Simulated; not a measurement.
## Te2Pd (P-3m1)

Computed with DFT PBE+D3(BJ), scalar-relativistic, plane waves, PAW.

Settings: cutoff 420 eV, Γ-centred mesh 12×12×8 on the computed 3-atom cell, Gaussian smearing of 0.10 eV; no spin polarisation.

The structure is relaxed at this level of theory with its symmetry kept. Whether it is the stable form of this composition wasn't checked.

```cif
data_structure
_symmetry_space_group_name_H-M 'P 1'
_symmetry_Int_Tables_number 1
_cell_length_a 4.0477
_cell_length_b 4.0477
_cell_length_c 5.0472
_cell_angle_alpha 90.000
_cell_angle_beta 90.000
_cell_angle_gamma 120.000
_cell_volume 71.62
loop_
_atom_site_label
_atom_site_type_symbol
_atom_site_fract_x
_atom_site_fract_y
_atom_site_fract_z
_atom_site_occupancy
Te1 Te 0.33333 0.66667 0.27227 1
Te2 Te 0.66667 0.33333 0.72773 1
Pd1 Pd 0.00000 0.00000 0.00000 1
```

```json
{
 "Space group": "P-3m1 (No. 164)",
 "Volume per atom": "23.87 Å³",
 "Kohn–Sham band gap": "none (metal)",
 "Density of states at the Fermi level": "1.43 states/eV per cell",
 "Löwdin character within 0.5 eV of the Fermi level": "Te 5p 70 %, Pd 4d 21 %, unprojected 5 %",
 "Bader charges (e)": "Te (2 in the cell) 0.12, Pd (1 in the cell) -0.23"
}
```

Spin-orbit coupling is left out, which matters for the bands of heavy elements.

Cost: 1 run of about 0.61 core-minutes, on AMD EPYC 9R45 (Zen 5) (shared hosts).